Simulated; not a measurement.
# Calculated 27Al NMR of the central transition for Al2Si2H4O9

Cell: a Materials Project structure (computed, not necessarily an observed phase), atoms as given.

```cif
data_Al2Si2H4O9
_symmetry_space_group_name_H-M 'Cm'
_symmetry_Int_Tables_number 8
_cell_length_a 5.2480
_cell_length_b 9.0192
_cell_length_c 7.1375
_cell_angle_alpha 90.000
_cell_angle_beta 91.839
_cell_angle_gamma 90.000
loop_
_atom_site_label
_atom_site_type_symbol
_atom_site_symmetry_multiplicity
_atom_site_Wyckoff_symbol
_atom_site_fract_x
_atom_site_fract_y
_atom_site_fract_z
Al Al 4 b 0.1766 0.1645 0.4822
Si Si 4 b 0.4927 0.8293 0.8709
H5 H 2 a 0.8833 0.0000 0.6457
H6 H 2 a 0.3962 0.0000 0.2397
H7 H 4 b 0.3358 0.3227 0.2214
O9 O 4 b 0.7521 0.7554 0.9661
O11 O 2 a 0.4941 0.0000 0.9485
O12 O 4 b 0.4862 0.1888 0.6450
O14 O 2 a 0.0677 0.0000 0.6354
O15 O 4 b 0.3615 0.3080 0.3562
O17 O 2 a 0.2823 0.0000 0.3446
```

One atom of each set is listed; the run and its k-mesh use a cell of 17 atoms with edges of 5.22, 5.22, 7.14 Å.

Computed with an electronic-structure code: DFT, PBE, plane waves and PAW, scalar-relativistic, 420 eV cutoff, Γ-centred 5×5×3 k-points, Fermi–Dirac smearing 0.02 eV.

27Al has I = 5/2 and Q = 146.6 mb (Pyykkö 2018); at 16.4 T its Larmor frequency is ν₀ = 182.1 MHz. Only the quadrupole interaction is simulated: positions count from each site's isotropic chemical shift, and J coupling is left out, as are shift anisotropy and dipolar coupling, which fast spinning averages.

Simulated pattern of one Al site (fast magic-angle spinning, Gaussian broadening 0.06 kHz):

```
offset (kHz)  height
      -1.485       0
      -1.434       1
      -1.384       7
      -1.333      10
      -1.283      16
      -1.232      20
      -1.182      21
      -1.131      22
      -1.081      23
      -1.030      25
      -0.980      26
      -0.929      28
      -0.879      31
      -0.828      37
      -0.778      66
      -0.727     100
      -0.677      92
      -0.626      92
      -0.576      85
      -0.526      66
      -0.475      56
      -0.425      49
      -0.374      45
      -0.324      41
      -0.273      38
      -0.223      36
      -0.172      34
      -0.122      32
      -0.071      30
      -0.021      21
       0.030       3
       0.080       0
```

(1) Which |C_Q| and η does the pattern imply?

Results:

(1) The pattern spans 1.40 kHz before broadening and its centre of gravity is at -0.620 kHz, which fixes P_Q; the places of the horns and steps fix η. That gives P_Q = 4.34 MHz, |C_Q| = 3.92 MHz and η = 0.82. The sign of C_Q can't be read from the pattern.

The largest force is 0.3 eV/Å, so the atoms aren't at the calculated equilibrium and relaxing them would move these values.

The run took 40 s of wall time (40 s of CPU time) and 0.45 GiB at its peak, on 1 thread of Arm Neoverse V1 (aarch64; 28 cores open to the job, memory cap 2.5 GiB, no GPU), a shared host with a load of 0.8 a core.
